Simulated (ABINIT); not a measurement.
# GaAs (P6_3mc) in ABINIT: a series of runs, part 2 of 2

ABINIT 10.8.3 (patched build). The steps go on from the part before.

## 4. Single point, LDA

File run.abi:

```
# Pseudopotentials
pp_dirpath "./"
pseudos "As.hgh, Ga.hgh"

# Structure
acell 3.9935904432 3.9935904432 6.58610919 Angstrom
rprim
     1.0000000000     0.0000000000     0.0000000000
    -0.5000000000     0.8660254038     0.0000000000
     0.0000000000     0.0000000000     1.0000000000
ntypat 2
znucl 33 31
natom 4
typat 1 1 2 2
xcart
     1.9967952218     1.1528502586     5.7563641512
    -0.0000000002     2.3057005175     2.4633095562
     1.9967952218     1.1528502586     3.2929498759
    -0.0000000002     2.3057005175     6.5860044709 Angstrom

# Plane-wave basis
ecut 13.0

# k points
kptopt 1
ngkpt 6 6 3
nshiftk 1
shiftk 0.0 0.0 0.0

# Exchange and correlation
ixc 7

# Bands and occupations
nband 12
occopt 3
tsmear 0.00183747

# SCF cycle
nstep 100
tolvrs 1.0e-10

# Output
iomode 3
prtwf 0
prtden 0
prteig 0
prtebands 0
prtvol 2
```

Potentials or basis: HGH LDA.

Started as:

```
abinit run.abi > log 2>&1
```

Results (log left out):

* Free energy: -471.2244 eV
* Largest force: 0.014 eV/Å
* Band gap on the k mesh: 0.40 eV, direct
* Valence electrons inside the program's atomic spheres: As 2.45, 2.43; Ga 1.10, 1.05

Forces on the atoms (eV/Å):
```
As   0.000  0.000  0.014
As   0.000  0.000  0.014
Ga   0.000  0.000 -0.014
Ga   0.000  0.000 -0.014
```

Levels at points of the mesh, in eV from the valence-band top:
| k point | band 6 | band 7 | band 8 | band 9 | band 10 | band 11 |
| --- | --- | --- | --- | --- | --- | --- |
| (0.00, 0.00, 0.00) | -0.19 | 0.00 | 0.00 | 0.40 | 0.66 | 3.51 |
| (0.50, 0.00, 0.00) | -2.68 | -2.41 | -1.20 | 1.28 | 2.28 | 3.76 |

Caveat: the cutoff is too short for stress, so the log's stress isn't used; HGH potentials are hard and often keep d shells in the core, so these values are rough. A hybrid or GW would open this gap; LDA tends to underestimate it.

## 5. Single point, PBE, spin-orbit coupling, no magnetisation

File run.abi:

```
pp_dirpath "./"
pseudos "As.GGA_PBE-JTH.xml, Ga.GGA_PBE-JTH.xml"

acell 3.9935904432 3.9935904432 6.58610919 Angstrom
rprim
     1.0000000000     0.0000000000     0.0000000000
    -0.5000000000     0.8660254038     0.0000000000
     0.0000000000     0.0000000000     1.0000000000
ntypat 2
znucl 33 31
natom 4
typat 1 1 2 2
xred
     0.6666666667     0.3333333333     0.8740159000
     0.3333333333     0.6666666667     0.3740159000
     0.6666666667     0.3333333333     0.4999841000
     0.3333333333     0.6666666667     0.9999841000

ecut 12.0
pawecutdg 24.0

kptopt 4
ngkpt 6 6 3
nshiftk 1
shiftk 0.0 0.0 0.0

ixc 11

nband 68
occopt 3
tsmear 0.05 eV

nspinor 2
nspden 1
pawspnorb 1

nstep 100
tolvrs 1.0e-9

iomode 3
prtwf 0
prtden 0
prteig 0
prtebands 0
```

Potentials or basis: JTH PAW PBE v2.0.

Started as:

```
abinit run.abi > log 2>&1
```

Hardware: 1 thread of Arm Neoverse V2, shared host.

It converged, with:

```yaml
Free_energy: -10501.9644 eV
Largest_force: 0.022 eV/Å
Band_gap_on_the_k_mesh: 0.35 eV, direct
Valence_electrons_inside_the_program's_atomic_spheres: As 12.71; Ga 11.07
```

Forces on the atoms (eV/Å):
```
As   0.000  0.000 -0.022
As   0.000  0.000 -0.022
Ga   0.000  0.000  0.022
Ga   0.000  0.000  0.022
```

Levels at points of the mesh, in eV from the valence-band top:
```tsv
k point	band 53	band 54	band 55	band 56	band 57	band 58	band 59	band 60
(0.00, 0.00, 0.00)	-0.10	-0.10	0.00	0.00	0.35	0.35	0.59	0.59
(0.50, 0.00, 0.00)	-2.53	-2.53	-1.33	-1.33	1.21	1.21	2.18	2.18
```

Caveat: the cutoff is too short for stress, so the log's stress isn't used.

## 6. Single point, PBE

File run.abi:

```
# Pseudopotentials
pp_dirpath "./"
pseudos "As.GGA_PBE-JTH_sp.xml, Ga.GGA_PBE-JTH.xml"

# Structure
acell 7.5467921916 7.5467921915 12.445942596
rprim
     1.0000000000     0.0000000000     0.0000000000
    -0.5000000000     0.8660254038     0.0000000000
     0.0000000000     0.0000000000     1.0000000000
ntypat 2
znucl 33 31
natom 4
typat 1 1 2 2
xcart
     1.9967952218     1.1528502586     5.7563641512
    -0.0000000002     2.3057005175     2.4633095562
     1.9967952218     1.1528502586     3.2929498759
    -0.0000000002     2.3057005175     6.5860044709 Angstrom

# Plane-wave basis
ecut 12.0
pawecutdg 24.0

# k points
kptopt 1
ngkpt 6 6 3
nshiftk 1
shiftk 0.0 0.0 0.0

# Exchange and correlation
ixc 11

# Bands and occupations
nband 22
occopt 3
tsmear 0.00183747

# SCF cycle
nstep 100
tolvrs 1.0e-9

# Output
iomode 3
prtwf 0
prtden 0
prteig 0
prtebands 0
enunit 2
prtvol 2
```

Potentials or basis: JTH PAW PBE v2.0 sp.

Started as:

```
abinit run.abi > log 2>&1
```

Hardware: 1 thread of Arm Neoverse V2, shared host.

Results (log left out):

- Free energy: -4654.5628 eV
- Largest force: 0.018 eV/Å
- Band gap on the k mesh: 0.48 eV, direct
- Valence electrons inside the program's atomic spheres: As 2.75; Ga 11.07

Forces on the atoms (eV/Å):
```
As   0.000  0.000 -0.018
As   0.000  0.000 -0.018
Ga   0.000  0.000  0.018
Ga   0.000  0.000  0.018
```

Levels at points of the mesh, in eV from the valence-band top:
```
           k point  band 15  band 16  band 17  band 18  band 19  band 20  band 21  band 22
(0.00, 0.00, 0.00)    -1.25    -0.18     0.00     0.00     0.48     0.71     3.51     3.51
(0.50, 0.00, 0.00)    -4.11    -2.72    -2.42    -1.22     1.33     2.30     3.80     4.58
```

Caveat: the cutoff is too short for stress, so the log's stress isn't used; this set keeps more shells in the core, which shifts pressures and gaps. PBE gaps usually lie below the measured ones, often by a third to a half.

## 7. Overview

| task | level | potentials or basis | spin | cell | cutoff (eV) | cell freedom (optcell) | optimiser (ionmov) | cutoff smearing ecutsm (Ha) | force stop (Ha/bohr) | fine-grid cutoff | gap on the mesh (eV) | pressure (GPa) | largest force (eV/Å) |
| --- | --- | --- | --- | --- | --- | --- | --- | --- | --- | --- | --- | --- | --- |
| relaxation of cell and atoms | PBEsol | PseudoDojo NC SR PBEsol v0.4.1 standard | off | relaxed | 1034 | 2 | 22 | 0.5 | 2e-05 | - | 0.42 | 0.0 | - |
| single point | PBEsol | PseudoDojo NC SR PBEsol v0.4.1 standard | off | cell relaxed | 1034 | - | - | - | - | - | 0.42 | -1.0 | - |
| single point | PBE | JTH PAW PBE v2.0 | SOC, no magnetisation | as given | 327 | - | - | - | - | 653.073 eV | 0.35 | - | 0.02 |
| single point | PBE | JTH PAW PBE v2.0 sp | off | as given | 327 | - | - | - | - | 653.073 eV | 0.48 | - | 0.02 |

Alike in all rows: k mesh 6 × 6 × 3; smearing fermi-dirac 0.05 eV.

Caveats: an odd mesh through Γ misses points on the zone boundary, where band edges often lie (some runs); this set keeps more shells in the core, which shifts pressures and gaps (some runs).

Total energies depend on the potentials used, so only differences within one code and one set of settings carry meaning.
